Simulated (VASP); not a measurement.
**TiAs under changes of volume**

One of the cells (16.690 Å³/atom); the others are scaled copies at fixed shape and fractional positions:

```
As Ti
1.0
     3.57295    0.00000    0.00000
    -1.78647    3.09426    0.00000
     0.00000    0.00000    6.03862
As Ti
2 2
Cartesian
  0.0000 2.0628 1.5097
  1.7865 1.0314 4.5290
  0.0000 0.0000 0.0000
  0.0000 0.0000 3.0193
```

The cell is a database's computed one.

```yaml
Program: VASP 6.6.1
Functional: LDA
Potentials_or_basis: VASP PAW LDA potentials, release 64 (As, Ti_sv)
Cutoff: 520 eV
k_mesh: 8 × 8 × 4
Occupations: fermi-dirac, width 0.05 eV
Spin: no spin polarisation
```

| volume (Å³/atom) | energy over the lowest point (meV/atom) | pressure (GPa) |
| --- | --- | --- |
| 16.023 | ? | ? |
| 16.356 | 2.99 | 2.9 |
| 16.690 | 0.00 | 0.0 |
| 17.024 | 2.79 | -2.6 |
| 17.358 | 10.77 | -5.0 |

Task: What does the run at 16.023 Å³/atom give?

Result: Energy over the lowest point 12.39 meV/atom; pressure 6.2 GPa.

Worked out: A Birch-Murnaghan fit of order 2 (a polynomial in V^(-2/3)) to the other rows has its minimum at 16.69 Å³/atom with B0 = V·E''(V) = 138 GPa at fixed shape and positions, which overstates the stiffness. It gives 12.30 meV/atom at 16.023 Å³/atom, against the run's 12.39, and -dE/dV = 6.1 GPa, against 6.2.

Energies are extrapolated to zero smearing.

Time and hardware: 5 timed runs behind this (LDA equation of state; inputs of 4 atoms) needed 86 to 97 s of wall time each (median 93 s), on 2 MPI ranks of Intel Xeon Platinum 8259CL (Skylake/Cascade Lake). Launch command: `mpirun -np 2 vasp_std > vasp.out`. The hosts were shared with other jobs, which can slow a run.
